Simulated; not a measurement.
## LaY3Br4O4: what a change of scf.occupations, scf.max_iter does

Computed with a plane-wave PAW code (scalar-relativistic, PAW set soft_2): PBE, no spin polarisation, 420 eV cutoff, k-mesh 2×2×2. These are the settings of the reference run.

Cell:

```
cell
1.0
     7.8132    0.0000    0.0000
     0.0000    7.8218    0.0000
     0.0000   -3.9109    9.2436
Br Y La O
8 6 2 8
Direct
  0.2500 0.1519 0.3038
  0.7500 0.1519 0.3038
  0.2500 0.6533 0.3066
  0.7500 0.6533 0.3066
  0.5000 0.1114 0.6921
  0.0000 0.1114 0.6921
  0.5000 0.5807 0.6921
  0.0000 0.5807 0.6921
  0.2500 0.4421 0.8843
  0.7500 0.4421 0.8843
  0.0000 0.3112 0.1230
  0.5000 0.3112 0.1230
  0.0000 0.8117 0.1230
  0.5000 0.8117 0.1230
  0.2500 0.9308 0.8615
  0.7500 0.9308 0.8615
  0.2500 0.2557 0.0035
  0.7500 0.2557 0.0035
  0.2500 0.7478 0.0035
  0.7500 0.7478 0.0035
  0.0000 0.5019 0.0038
  0.5000 0.5019 0.0038
  0.5000 0.0015 0.0030
  0.0000 0.0015 0.0030
```

The reference run of this cell is solved again as a single point with these keys changed:

| key | reference run | changed run |
| --- | --- | --- |
| scf.occupations | {method: gaussian, width: 0.02} | not typed |
| scf.max_iter | not typed | 100 |

Task: Does this change matter?

Result: It is refused before the calculation starts. Message: Error: YAML parse error: `scf.occupations.method` is required: fixed only where the cell keeps a band gap throughout the run, explicit beside scf.occupations.values (under evaluate: without them), else a smearing such as fermi_dirac (scf.occupations.width is optional; its entry in the input reference gives the default)
